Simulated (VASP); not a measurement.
Crystal: YbAg.

```
Yb Ag
1.0
     3.67870    0.00000    0.00000
     0.00000    3.67870    0.00000
     0.00000    0.00000    3.67870
Yb Ag
1 1
Direct
  0.50000 0.50000 0.50000
  0.00000 0.00000 0.00000
```

Base run:

```yaml
Program: VASP 6.6.1
Functional: PBE
Potentials_or_basis: VASP PAW PBE potentials, release 64 (Yb, Ag)
Cutoff: 520 eV
k_mesh: 11 × 11 × 11
Occupations: fermi-dirac, width 0.05 eV
Spin: no spin polarisation
```

Its results: band gap on the k mesh none (metal or under the smearing width); pressure -0.5 GPa.

The run is repeated on the same cell with these changes: functional from PBE to LDA; further incar settings from ALGO = Fast; EDIFF = 1e-07; NBANDS = 24 to ALGO = Normal; EDIFF = 1e-07; NBANDS = 24. What comes out?

Band gap on the k mesh none (metal or under the smearing width); pressure -6.7 GPa.

Caveats: without U or exact exchange the f levels are misplaced, which can shift volumes; the PAW data sets were made with another functional, which shifts forces and pressure a little (some runs).

Wall times with 2 atoms in the input: LDA single point, 1.8 min; PBE single point, 3.5 min. They ran on one MPI rank of Intel Xeon Platinum 8488C (Sapphire Rapids). Launch command: `mpirun -np 1 vasp_std > vasp.out`. Each time covers all that its run computed. The hosts were shared, so the times are rough.
